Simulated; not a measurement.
## MnH2O2: constraining the magnetisation

System: MnH2O2, the coordinates of a database entry, unrelaxed (space group P-3m1); the cell holds 5 atoms. Forces or pressure are large there, so the entry is far from the computed equilibrium and may be faulty or of a sample under other conditions, or the chosen U doesn't suit it. Source: COD entry 1548809; it may be a high-temperature, high-pressure or metastable form.

```
Mn O H
1.0
     3.25000    0.00000    0.00000
    -1.62500    2.81458    0.00000
     0.00000    0.00000    4.48000
Mn O H
1 2 2
Cartesian
  0.0000 0.0000 0.0000
  0.0000 1.8764 1.0125
  1.6250 0.9382 3.4675
  0.0000 1.8764 1.9981
  1.6250 0.9382 2.4819
```

Numbers behind element symbols give the atom's place in this list.

Computed with a development build ahead of 0.2.0, DFT, PBE+U, PAW, plane waves, scalar-relativistic.

| Setting | Value |
| --- | --- |
| Hubbard term (Dudarev form) | U − J = 3.9 eV on Mn d, on Löwdin-orthonormalised all-electron atomic orbitals |
| Plane-wave cutoff | 420 eV |
| k-point mesh | 8×8×5 (Γ-centred) |
| Occupations | Fermi–Dirac smearing, 0.1 eV |
| Valence electrons | 29 |

Site moments are integrals over atomic spheres and don't add up to the total.

A static U favours moments and orbital order; the result depends on U and need not be the measured state.

For a metal this mesh leaves errors of several meV/atom.

Each run fixes N↑ − N↓ and starts with that moment spread in parallel over the Mn atoms; no search for lower states follows. Energies are free energies per cell above the lowest run, the runs with a free moment included. A row is the solution that its start led to, not a proven minimum at that M. The cell holds one magnetic atom, so only parallel order fits; orders in a larger cell may lie lower. The program warns that the SCF threshold is loose for stress, so pressures can be off by 0.1 GPa or more.

The run at M = 5.00 μB took 8.4 s on 2 threads of x86-64 server CPU, with other jobs on the host, peak memory 0.39 GiB.

| fixed M (μB/cell) | F − F(lowest) (meV/cell) | moments of Mn1 O2 O3 (μB) | pressure (GPa) |
| --- | --- | --- | --- |
| 1.00 | 3126 | 0.90 0.00 0.00 | -8.2 |
| 3.00 | 2084 | 2.69 -0.02 -0.02 | 1.9 |
| 5.00 | 0 | 4.20 0.04 0.04 | 13.7 |
| 7.00 | 7656 | 4.26 0.28 0.28 | 40.8 |

The lowest fixed-moment run is the one at M = 5.00 μB (0 meV). With the constraint released: “usual moment, free total moment [Mn1 4.50 μB]” ends at 5.00 μB, 0 meV; “usual moment scaled by 0.1, free total moment [Mn1 0.45 μB]” ends at 1.00 μB, 3126 meV (read as a possible saddle point). The run at M = 1.00 μB reads as a possible saddle point, so a lower state may exist there.
